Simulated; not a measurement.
Gradients around a point defect in AlN with an N vacancy

Defect: an N vacancy, cell charge +1, 47 atoms; a supercell of AlN (wurtzite type, P6_3mc) built from a COD entry, with the ions relaxed around the defect (PBE).

```xyz
47
Lattice="9.3390 0.0000 0.0000 -3.1130 5.3919 0.0000 0.0000 0.0000 9.9620" Properties=species:S:1:pos:R:3 pbc="T T T"
Al    0.0000    1.7976   -0.0815
Al   -0.0005    1.7972    4.9912
Al   -1.5679    4.4864   -0.0111
Al   -1.5637    4.4888    4.9806
Al    3.1211    1.8045   -0.0117
Al    3.1170    1.8027    4.9803
Al    1.5666    4.4964   -0.0105
Al    1.5618    4.4932    4.9812
Al    6.2190    1.8022   -0.0126
Al    6.2222    1.7987    4.9812
Al    4.6715    4.4857   -0.0121
Al    4.6716    4.4911    4.9823
Al    1.5852    0.8862    2.4928
Al    1.5611    0.8986    7.4642
Al    0.0023    3.6235    2.4933
Al    0.0017    3.5983    7.4645
Al    4.6684    0.8961    2.4919
Al    4.6690    0.8977    7.4653
Al    3.1152    3.5974    2.4949
Al    3.1131    3.5953    7.4642
Al    7.7509    0.8811    2.4951
Al    7.7787    0.8967    7.4651
Al    6.2206    3.5917    2.5000
Al    6.2246    3.5936    7.4624
N     0.0004    1.7974    6.8929
N    -1.5643    4.4886    1.8937
N    -1.5526    4.4956    6.8820
N     3.1065    1.8029    1.8941
N     3.1107    1.7960    6.8808
N     1.5547    4.4822    1.8945
N     1.5529    4.4911    6.8813
N     6.2327    1.8010    1.8938
N     6.2282    1.7946    6.8809
N     4.6799    4.5002    1.8938
N     4.6697    4.4975    6.8811
N     1.5470    0.9026    4.3746
N     1.5560    0.8980    9.3910
N    -0.0020    3.5839    4.3750
N    -0.0009    3.5944    9.3908
N     4.6679    0.8962    4.3855
N     4.6687    0.8974    9.3724
N     3.1157    3.5976    4.3883
N     3.1148    3.5963    9.3693
N     7.7931    0.9056    4.3760
N     7.7845    0.9004    9.3898
N     6.2252    3.5935    4.3915
N     6.2257    3.5940    9.3662
```

Sites (sets of like atoms) are named by element and the number of their first atom in this list.

The vacancy sits at fractional position (0.1111, 0.3333, 0.1900).

The numbers come from a DFT calculation (PBE, plane waves and PAW, scalar-relativistic, collinear spin, 420 eV cutoff, Γ-centred 3×4×2 k-points, Fermi–Dirac smearing 0.01 eV, cell charge +1). Start moments as typed (μB): 0.5 0 0 0 0 0 0 0 0 0 0 0 0.5 0 0.5 0 0 0 0 0 0.5 0 0 0 0 0 0 0 0 0 0 0 0 0 0 0 0 0 0 0 0 0 0 0 0 0 0 by atom.

Conventions: |V_zz| ≥ |V_yy| ≥ |V_xx|, η = (V_xx − V_yy)/V_zz, C_Q = eQV_zz/h.

Moments used: Q(27Al) = 146.6 mb; Q(14N) = 20.44 mb.

The last gradient column comes from a run on the pure host: its own cell of 4 atoms at the same lattice, PBE, 12×12×7 k-points, ions relaxed with PBE. Small differences can come from the two k-meshes. Its pressure is 4 GPa.

Task: List the sites by distance from the defect with their parameters.

Result: The start moments die out, and the cell ends without spin.

```
site  atoms alike  distance (Å)  to the next image (Å)  V_zz (10²¹ V/m²)     η  C_Q (MHz)  V_zz (η) in the pure host
Al15            1          1.92                   4.77              4.06  0.16       14.4                0.48 (0.00)
Al13            1          1.92                   4.77              4.06  0.15       14.4                0.48 (0.00)
Al21            1          1.93                   6.47              4.35  0.14       15.4                0.48 (0.00)
 Al1            1          1.97                   6.53              5.48  0.01       19.4                0.48 (0.00)
 N45            1          3.05                   6.93              0.90  0.07      0.447              -0.017 (0.00)
 N37            1          3.05                   5.36              0.92  0.08      0.457              -0.017 (0.00)
 N39            1          3.05                   5.36              0.92  0.09      0.455              -0.017 (0.00)
 N44            1          3.06                   6.94              0.86  0.04      0.424              -0.017 (0.00)
 N36            1          3.06                   5.37              0.85  0.07      0.422              -0.017 (0.00)
 N38            1          3.06                   5.37              0.86  0.10      0.425              -0.017 (0.00)
 Al2            1          3.10                   6.86              0.24  0.26      0.833                0.48 (0.00)
 N34            1          3.10                   5.39              0.84  0.27      0.414              -0.017 (0.00)
 N27            1          5.87                   5.87              0.21  0.27      0.103              -0.017 (0.00)
Al18            1          6.47                   6.47              0.60  0.06       2.12                0.48 (0.00)
```

The nearest sites are listed, then the nearest (where missing) and the farthest of each element: 14 of 47 sites, with |V_zz| up to 1.51 on the others.

Against the pure host, among the host's own atoms, the gradient tensor moves most on Al1 at 1.97 Å, by 5.00 along its most changed direction (V_zz from 0.48 to 5.48); on Al18, the farthest listed (6.47 Å), it moves by 0.11. On Al15, Al13 and Al21 the largest value lies along another axis than in the host, so the two V_zz can't be compared directly.

The defect repeats with the cell of 47 atoms, so it feels its images. N27 and Al18 lie about as near to a second image as to the first, so V_zz and η there (zeros too) aren't those beside a lone defect. The shape of the repeated cell lowers the symmetry of the defect's site from 3m to 1, so η and the spread among like neighbours partly reflect the cell. A uniform background compensates the cell's charge. The cell keeps the host's lattice, and with the defect in it the PBE pressure is 5 GPa (in a charged cell this depends on the convention for the mean potential).

The relaxation (5 steps) took 2 min of wall time (7.6 min of CPU time) and 2.8 GiB at its peak, on 4 threads of Intel Xeon 6975P-C (Granite Rapids) (x86_64; 16 cores open to the job, memory cap 8.0 GiB, no GPU), a shared host with a load of 0.4 a core.
